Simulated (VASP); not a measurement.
# AgI (P4/nmm) in VASP: single point with PBEsol

Aim: the single point of AgI with PBEsol.

All numbers are computed with VASP 6.6.1; they aren't measurements. Logs are shortened: lines on timing, memory, paths and dates and some standing lists are left out, and cuts for length are marked.

### Step 1. Starting point

The structure is tetragonal, space group P4/nmm (No. 129). Conventional cell: a = 4.471 Å, b = 4.471 Å, c = 6.645 Å, α = 90.00°, β = 90.00°, γ = 90.00°. Ag (site symmetry -4m2) has 4 I at 2.91 Å and 4 Ag at 3.16 Å as nearest neighbours. Around I (site symmetry 4mm) lie 4 Ag at 2.91 Å.

Measurements of this composition are mostly on another form, of space group No. 229.

### Step 2. Single point, PBEsol

The input, INCAR:

```
PREC = Accurate
ENCUT = 520
EDIFF = 1E-6
ISMEAR = 0
SIGMA = 0.1
LREAL = False
LASPH = True
NELM = 100
ALGO = Normal
ISIF = 2
LWAVE = False
LCHARG = False
GGA = PS
NBANDS = 26
```

The input, KPOINTS:

```
regular mesh
0
Gamma
  4 4 4
```

The input, POSCAR:

```
AgI
1.0
    4.4713877300      0.0000000000      0.0000000000
    0.0000000000      4.4713877300      0.0000000000
    0.0000000000      0.0000000000      6.6454011000
Ag I
2 2
Direct
    0.0000000000      0.0000000000      0.0000000000
    0.5000000000      0.5000000000      0.0000000000
    0.0000000000      0.5000000000      0.7208167600
    0.5000000000      0.0000000000      0.2791832400
```

Potentials or basis: VASP PAW PBE potentials, release 64 (Ag, I).

Run with:

```console
cat potpaw_PBE.64/Ag/POTCAR potpaw_PBE.64/I/POTCAR > POTCAR
mpirun -np 1 vasp_std > vasp.out
```

OUTCAR:

```text
PREC = Accurate
   ENCUT = 520
   EDIFF = 1E-6
   ISMEAR = 0
   LREAL = False
   LASPH = True
   NELM = 100
   ISIF = 2
   GGA = PS

 ion  position               nearest neighbor table
   1  0.000  0.000  0.000-   3 2.91   4 2.91   3 2.91   4 2.91   2 3.16   2 3.16   2 3.16   2 3.16

   2  0.500  0.500  0.000-   3 2.91   4 2.91   4 2.91   3 2.91   1 3.16   1 3.16   1 3.16   1 3.16

   3  0.000  0.500  0.721-   1 2.91   2 2.91   1 2.91   2 2.91
   4  0.500  0.000  0.279-   1 2.91   2 2.91   2 2.91   1 2.91

  LATTYP: Found a simple tetragonal cell.
 ALAT       =     4.4713877300
 C/A-ratio  =     1.4862055141

  Lattice vectors:

 A1 = (   4.4713877300,   0.0000000000,   0.0000000000)
 A2 = (   0.0000000000,   4.4713877300,   0.0000000000)
 A3 = (   0.0000000000,   0.0000000000,   6.6454011000)

Analysis of symmetry for initial positions (statically):
=====================================================================
 Subroutine PRICEL returns:
 Original cell was already a primitive cell.

 Routine SETGRP: Setting up the symmetry group for a
 simple tetragonal supercell.

 Subroutine GETGRP returns: Found 16 space group operations
 (whereof  8 operations were pure point group operations)
 out of a pool of 16 trial point group operations.

The static configuration has the point symmetry D_2d.
 The point group associated with its full space group is D_4h.

Analysis of symmetry for dynamics (positions and initial velocities):
=====================================================================
 Subroutine PRICEL returns:
 Original cell was already a primitive cell.

 Routine SETGRP: Setting up the symmetry group for a
 simple tetragonal supercell.

 Subroutine GETGRP returns: Found 16 space group operations
 (whereof  8 operations were pure point group operations)
 out of a pool of 16 trial point group operations.

The dynamic configuration has the point symmetry D_2d.
 The point group associated with its full space group is D_4h.

 Subroutine INISYM returns: Found 16 space group operations
 (whereof  8 operations are pure point group operations),
 and found     1 'primitive' translations

----------------------------------------------------------------------------------------

                                     Primitive cell

  volume of cell :     132.8636

  direct lattice vectors                    reciprocal lattice vectors
     4.471387730  0.000000000  0.000000000     0.223644215  0.000000000  0.000000000
     0.000000000  4.471387730  0.000000000     0.000000000  0.223644215  0.000000000
     0.000000000  0.000000000  6.645401100     0.000000000  0.000000000  0.150480006

  length of vectors
     4.471387730  4.471387730  6.645401100     0.223644215  0.223644215  0.150480006

  position of ions in fractional coordinates (direct lattice)
     0.000000000  0.000000000  0.000000000
     0.500000000  0.500000000  0.000000000
     0.000000000  0.500000000  0.720816760
     0.500000000  0.000000000  0.279183240

  ion indices of the primitive-cell ions
   primitive index   ion index
                 1           1
                 2           2
                 3           3
                 4           4

----------------------------------------------------------------------------------------

 KPOINTS: regular mesh

Automatic generation of k-mesh.
 Grid dimensions read from file:
 generate k-points for:    4    4    4

 Generating k-lattice:

  Cartesian coordinates                     Fractional coordinates (reciprocal lattice)
     0.055911054  0.000000000  0.000000000     0.250000000  0.000000000  0.000000000
     0.000000000  0.055911054  0.000000000     0.000000000  0.250000000  0.000000000
     0.000000000  0.000000000  0.037620002     0.000000000  0.000000000  0.250000000

  Length of vectors
     0.055911054  0.055911054  0.037620002

  Shift w.r.t. Gamma in fractional coordinates (k-lattice)
     0.000000000  0.000000000  0.000000000

 Subroutine IBZKPT returns following result:
 ===========================================

 Found     18 irreducible k-points:

 Following reciprocal coordinates:
            Coordinates               Weight
  0.000000  0.000000  0.000000      1.000000
  0.250000  0.000000  0.000000      4.000000
  0.500000  0.000000  0.000000      2.000000
  0.250000  0.250000  0.000000      4.000000
  0.500000  0.250000  0.000000      4.000000
  0.500000  0.500000  0.000000      1.000000
[... 10 lines left out ...]
  0.500000  0.250000  0.500000      4.000000
  0.500000  0.500000  0.500000      1.000000
   k-points           NKPTS =     18   k-points in BZ     NKDIM =     18   number of bands    NBANDS=     26
   number of dos      NEDOS =    301   number of ions     NIONS =      4
   total plane-waves  NPLWV =  64800
   dimension x,y,z NGX =    36 NGY =   36 NGZ =   50
   dimension x,y,z NGXF=    72 NGYF=   72 NGZF=  100
   ions per type =               2   2
   NGX,Y,Z   is equivalent  to a cutoff of  13.38, 13.38, 12.51 a.u.
   NGXF,Y,Z  is equivalent  to a cutoff of  26.77, 26.77, 25.02 a.u.
 SYSTEM =  unknown system
   PREC   = accura    normal or accurate (medium, high low for compatibility)
   ISTART =      0    job   : 0-new  1-cont  2-samecut
   ICHARG =      2    charge: 1-file 2-atom 10-const
   ISPIN  =      1    spin polarized calculation?
   LNONCOLLINEAR =      F non collinear calculations
   LSORBIT =      F    spin-orbit coupling
   LASPH  =      T    aspherical Exc in radial PAW
   ENCUT  =  520.0 eV  38.22 Ry    6.18 a.u.   8.31  8.31 12.36*2*pi/ulx,y,z
   NELM   =    100;   NELMIN=  2; NELMDL= -5     # of ELM steps
   EDIFF  = 0.1E-05   stopping-criterion for ELM
   LREAL  =      F    real-space projection
   EDIFFG = 0.1E-04   stopping-criterion for IOM
   NSW    =      0    number of steps for IOM
   IBRION =     -1    ionic relax: 0-MD 1-quasi-New 2-CG
   NFREE  =      0    steps in history (QN), initial steepest desc. (CG)
   ISIF   =      2    stress and relaxation
   ISYM   =      2    0-nonsym 1-usesym 2-fastsym
   POTIM  = 0.5000    time-step for ionic-motion
   TEBEG  =    0.0;   TEEND  =   0.0 temperature during run
   PSTRESS=    0.0 pullay stress
   NELECT =      36.0000    total number of electrons
   NUPDOWN=      -1.0000    fix difference up-down
   EMIN   =  10.00;   EMAX   =-10.00  energy-range for DOS
   EFERMI =   0.00;   METHOD = LEGACY
   ISMEAR =     0;   SIGMA  =   0.10  broadening in eV -4-tet -1-fermi 0-gaus
   EFERMI_NEDOS =   21; number of points for ismear=-14 and -15
   IALGO  =     38    algorithm
   IMIX   =      4    mixing-type and parameters
     AMIX     =   0.40;   BMIX     =  1.00
     AMIX_MAG =   1.60;   BMIX_MAG =  1.00
  volume/ion in A,a.u.               =      33.22       224.15
  Fermi-wavevector in a.u.,A,eV,Ry     =   1.059352  2.001885 15.268827  1.122227
  Thomas-Fermi vector in A             =   2.194695
   LORBIT       =      0    0 simple, 1 ext, 2 COOP (PROOUT), +10 PAW based schemes
   GGA     = PS    functional components
   LHFCALC =     F    Hartree Fock is set to
   AEXX    =    0.0000 exact exchange contribution
   IVDW    =     0    specifies the selected vdW correction
   LEPSILON=     F    determine dielectric tensor
   LRPA    =     F    only Hartree local field effects (RPA)
 non-spin polarized calculation
 Gauss-broadening in eV      SIGMA  =   0.10
  energy-cutoff  :      520.00
  volume of cell :      132.86
 maximum number of plane-waves:      3601
 NGX is ok and might be reduce to    36
   NGX = 17   NGY = 17   NGZ = 25

 number of electron      35.9999996 magnetization

 Free energy of the ion-electron system (eV)
  ---------------------------------------------------
  ext. energy  EPLUGINS =         0.00000000
  ---------------------------------------------------
  free energy    TOTEN  =       -10.84675329 eV

  energy without entropy =      -10.84675329  energy(sigma->0) =      -10.84675329

 E-fermi :   3.5550     XC(G=0):  -8.8187

 val. band max:        3.0950826797   @ k =   0.0000   0.0000   0.0000
 cond. band min:       4.4491779730   @ k =   0.0000   0.0000   0.0000
 fundamental gap:      1.3540952933
 Fermi energy:         3.5550228059

 k-point     1 :       0.0000    0.0000    0.0000
  band No.  band energies     occupation
      1      -9.4976      2.00000
      2      -9.0681      2.00000
      3      -1.6826      2.00000
      4      -1.1799      2.00000
      5      -1.0188      2.00000
      6      -1.0188      2.00000
[... 18 lines left out ...]
     25      11.6001      0.00000
     26      12.0921      0.00000

 k-point     2 :       0.2500    0.0000    0.0000
  band No.  band energies     occupation
      1      -9.3796      2.00000
      2      -9.0702      2.00000
      3      -1.3478      2.00000
      4      -1.0293      2.00000
      5      -1.0113      2.00000
      6      -0.9789      2.00000
[... 18 lines left out ...]
     25      10.8465      0.00000
     26      11.6221      0.00000

 k-point     3 :       0.5000    0.0000    0.0000
  band No.  band energies     occupation
      1      -9.1651      2.00000
      2      -9.1651      2.00000
      3      -1.0201      2.00000
      4      -1.0201      2.00000
      5      -0.7123      2.00000
      6      -0.7123      2.00000
[... 18 lines left out ...]
     25      10.3244      0.00000
     26      10.3244      0.00000

 k-point     4 :       0.2500    0.2500    0.0000
  band No.  band energies     occupation
      1      -9.2781      2.00000
      2      -9.0553      2.00000
      3      -1.2993      2.00000
      4      -1.1298      2.00000
      5      -0.8348      2.00000
      6      -0.7194      2.00000
[... 18 lines left out ...]
     25      10.5137      0.00000
     26      10.9523      0.00000
[... 322 lines left out ...]
      1      -9.1712      2.00000
      2      -9.1634      2.00000
      3      -1.3395      2.00000
      4      -1.0152      2.00000
      5      -0.8808      2.00000
      6      -0.7639      2.00000
[... 18 lines left out ...]
     25      10.7101      0.00000
     26      10.8892      0.00000

 k-point    17 :       0.5000    0.2500    0.5000
  band No.  band energies     occupation
      1      -9.1048      2.00000
      2      -9.1048      2.00000
      3      -1.1213      2.00000
      4      -1.1213      2.00000
      5      -0.7084      2.00000
      6      -0.7084      2.00000
[... 18 lines left out ...]
     25      10.9807      0.00000
     26      10.9807      0.00000

 k-point    18 :       0.5000    0.5000    0.5000
  band No.  band energies     occupation
      1      -9.0458      2.00000
      2      -9.0458      2.00000
      3      -1.2601      2.00000
      4      -1.2601      2.00000
      5      -0.5960      2.00000
      6      -0.5960      2.00000
[... 18 lines left out ...]
     25       9.9157      0.00000
     26       9.9157      0.00000

------------------------ aborting loop because EDIFF is reached ----------------------------------------

  FORCE on cell =-STRESS in cart. coord.  units (eV):
  Direction    XX          YY          ZZ          XY          YZ          ZX
  --------------------------------------------------------------------------------------
  -------------------------------------------------------------------------------------
  Total       -1.6272332     -1.6272332     -1.5774321      0.0000000      0.0000000      0.0000000
  in kB      -19.6225081    -19.6225081    -19.0219661      0.0000000      0.0000000      0.0000000
  external PRESSURE =     -19.4223274 kB  Pullay stress =       0.0000000 kB

 VOLUME and BASIS-vectors are now :
 -----------------------------------------------------------------------------
  energy-cutoff  :      520.00
  volume of cell :      132.86
      direct lattice vectors                 reciprocal lattice vectors
     4.471387730  0.000000000  0.000000000     0.223644215  0.000000000  0.000000000
     0.000000000  4.471387730  0.000000000     0.000000000  0.223644215  0.000000000
     0.000000000  0.000000000  6.645401100     0.000000000  0.000000000  0.150480006

 POSITION                                       TOTAL-FORCE (eV/Angst)
 -----------------------------------------------------------------------------------
      0.00000      0.00000      0.00000         0.000000     -0.000000      0.000000
      2.23569      2.23569      0.00000         0.000000      0.000000      0.000000
      0.00000      2.23569      4.79012         0.000000      0.000000      0.361219
      2.23569      0.00000      1.85528        -0.000000     -0.000000     -0.361219
 -----------------------------------------------------------------------------------
    total drift:                                0.000000      0.000000     -0.000000

  FREE ENERGIE OF THE ION-ELECTRON SYSTEM (eV)
  ---------------------------------------------------
  free  energy   TOTEN  =       -10.8467532910 eV

  energy  without entropy=      -10.8467532910  energy(sigma->0) =      -10.84675329
```

It took 41 s on 1 thread of Intel Xeon Platinum 8488C (Sapphire Rapids), shared host; peak memory 0.26 GiB.

What came out:

* Free energy: -10.8468 eV
* Pressure: -1.9 GPa
* Largest force: 0.361 eV/Å
* Band gap on the k mesh: 1.35 eV, direct

Forces on the atoms (eV/Å):
```
Ag   0.000  0.000  0.000
Ag   0.000  0.000  0.000
I    0.000  0.000  0.361
I    0.000  0.000 -0.361
```

Caveat: the PAW data sets were made with another functional, which shifts forces and pressure a little; spin-orbit coupling is left out, which moves the levels of the heavy elements; this functional lacks dispersion, which binds the layers, so the pressure and a relaxed spacing across them are unreliable.
